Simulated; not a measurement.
## S in place of O: SiO2 and SiS2

All numbers below come from DFT PBE+D3(BJ), scalar-relativistic, plane waves, PAW. Settings: cutoff 420 eV, Γ-centred meshes spaced at most about 0.3 Å⁻¹ (2π included), Gaussian smearing. No spin polarisation.

The zero of energy is the elements' standard structures at the same level (O₂ as a molecule); no fitted shifts are applied.

SiO2 in the cadmium iodide type (P-3m1 (No. 164); invented) has a = 2.687 Å, c = 4.603 Å, 9.59 Å³/atom, shortest distance 1.80 Å (Si–O), formation energy -2.536 eV/atom, a gap of 6.15 eV on its mesh:

```
CELL_PARAMETERS angstrom
2.68655 0.00000 0.00000
-1.34327 2.32662 0.00000
0.00000 0.00000 4.60303
ATOMIC_POSITIONS crystal
Si 0.00000 0.00000 0.50000
O 0.33333 0.66667 0.69894
O 0.66667 0.33333 0.30106
```

Q: The element S takes the place of O, and the cell is relaxed in the same type. What changes?

A: SiS2 (invented) has a = 3.268 Å, c = 5.750 Å, 17.73 Å³/atom, shortest distance 2.30 Å (Si–S), formation energy -0.645 eV/atom, a gap of 1.36 eV on its mesh. The volume per atom changes by +84.9 % and the formation energy by +1.891 eV/atom (from unrounded values). The gap narrows by 4.79 eV. The covalent radius goes from 0.66 Å (O) to 1.05 Å (S), a change of +0.39 Å, and the nearest contact of that site goes from 1.80 Å (O–Si) to 2.30 Å (S–Si); the electronegativity goes from 3.44 to 2.58. The lowest form of SiO2 computed here is another, P3_221 (COD), 272 meV/atom lower. The lowest form of SiS2 computed here is another, P2_1/c (Materials Project), 28 meV/atom lower. The form on record in the Crystallography Open Database, in Ibam, lies 10 meV/atom above it.

```cif
data_structure
_symmetry_space_group_name_H-M 'P 1'
_symmetry_Int_Tables_number 1
_cell_length_a 3.2681
_cell_length_b 3.2681
_cell_length_c 5.7502
_cell_angle_alpha 90.000
_cell_angle_beta 90.000
_cell_angle_gamma 120.000
_cell_volume 53.19
loop_
_atom_site_label
_atom_site_type_symbol
_atom_site_fract_x
_atom_site_fract_y
_atom_site_fract_z
_atom_site_occupancy
Si1 Si 0.00000 0.00000 0.50000 1
S1 S 0.33333 0.66667 0.73008 1
S2 S 0.66667 0.33333 0.26992 1
```

Kohn–Sham gaps at this level usually fall short of measured ones. A cell with a lower form of its own composition isn't stable at this level. Some types were kept out of the candidates beforehand, so the set may lack a known form.
